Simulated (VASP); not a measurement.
Here is a VASP 6.6.1 calculation.

run.py

```python
from ase.calculators.vasp import Vasp
from ase.dft.bandgap import bandgap
from ase.io import read

atoms = read('POSCAR')
calc = Vasp(
    directory='calc',
    xc='pbe',
    pp='PBE',
    setups='minimal',
    prec='Accurate',
    encut=500,
    ediff=1e-06,
    ismear=0,
    sigma=0.02,
    lreal=False,
    lasph=True,
    nelm=100,
    algo='Fast',
    isif=2,
    lwave=False,
    lcharg=False,
    kpts=[9, 9, 9],
    gamma=True,
    nbands=16,
)
atoms.calc = calc

print('energy (eV):', atoms.get_potential_energy())
print('free energy (eV):', atoms.get_potential_energy(force_consistent=True))
print('forces (eV/A):')
print(atoms.get_forces())
print('stress (eV/A^3, Voigt):', atoms.get_stress())
print('Fermi level (eV):', calc.get_fermi_level())
gap, top, bottom = bandgap(calc)
print('band gap (eV):', gap, 'from (spin, k, band)', top, 'to', bottom)
```

File POSCAR:

```
ZrS
1.0
    0.0000000000      2.6250000000      2.6250000000
    2.6250000000      0.0000000000      2.6250000000
    2.6250000000      2.6250000000      0.0000000000
Zr S
1 1
Direct
    0.0000000000      0.0000000000      0.0000000000
    0.5000000000      0.5000000000      0.5000000000
```

Potentials or basis: VASP PAW PBE potentials, release 64 (Zr_sv, S).

Launch:

```bash
$ python run.py
```

What does it give for the band gap on the k mesh?

None (metal or under the smearing width).

Estimate the pressure.

-1.7 GPa.

Time and hardware: the PBE single point behind this (2 atoms in its input) needed 27 s on one MPI rank of AMD EPYC 9R45 (Zen 5). The host was shared with other jobs, which can slow a run.
